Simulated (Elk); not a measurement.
**Doping ZnAu through the nuclear charge of Au**

The nuclei carry fractional charges, and the cell as many electrons: an alchemical model of alloying.

The cell is held:

```
cell (Å)
  3.1470 0.0000 0.0000
  0.0000 3.1470 0.0000
  0.0000 0.0000 3.1470
atom  nuclear charge  fractional position
  1  30.00  0.5000 0.5000 0.5000
  2  79.00  0.0000 0.0000 0.0000
```

The cell is entry 1510322 of the Crystallography Open Database, unrelaxed.

Level of theory: DFT with LDA, scalar-relativistic, in Elk 11.2.3 (with local patches); a Γ-centred 10×10×10 k mesh, Fermi–Dirac smearing of 0.054 eV, R·Kmax = 7.5, lmax = 8, sphere radii Zn 2.25, Au 2.63 bohr, no spin polarisation. all-electron APW+lo with Dirac cores.

Spin–orbit coupling is left out of the bands (the Dirac cores keep it), which matters for the heavy atoms. Elk's basis wasn't converged run by run.

Atom 2 changes charge, and the electrons follow. A fractional atom takes the basis of the next heavier element. The Zn 3s level counts as depth below the Fermi level (valence top where gapped). N(EF) comes from the interpolated density of states, gaps from the mesh and a band path.

| charges | gap (eV) | N(EF), interpolated DOS (states/eV/atom) | sphere electrons − Z, atom 2 | interstitial electrons | Zn 3s (eV) |
| --- | --- | --- | --- | --- | --- |
| 78.95 (Pt–Au) | 0.00 | 0.26 | -1.105 | 2.483 | 125.50 |
| 79.00 (Au) | 0.00 | 0.25 | -1.106 | 2.482 | 125.57 |
| 79.10 (Au–Hg) | 0.00 | 0.24 | -1.109 | 2.481 | 125.65 |
| 79.30 (Au–Hg) | 0.00 | 0.22 | -1.123 | 2.483 | ? |
| 79.40 (Au–Hg) | 0.00 | 0.22 | -1.127 | 2.484 | 125.91 |
| host + 0.40 e on a uniform background | 0.00 | 0.23 | -0.950 | 2.630 | 126.37 |

Problem. Fill in "Zn 3s (eV)" for the row "79.30 (Au–Hg)".

Solution. 125.83.

Problem. Test the rigid-band picture on the row 78.95 (Pt–Au).

Solution. It removes 0.05 electrons a cell. With a mean N(EF) of 0.51 states/eV a cell, rigid bands would move the Fermi level by -0.10 eV. The Zn 3s level deepens by -0.07 eV. The two needn't agree, since the added charge also shifts the potential at the watched atom.

Time and hardware: 6 timed runs behind this (inputs of 2 atoms) took 27 to 33 s of wall time each (median 30 s), on one thread of Arm Neoverse V1. Launch command: `OMP_NUM_THREADS=1 elk`. The machines were shared with other jobs.
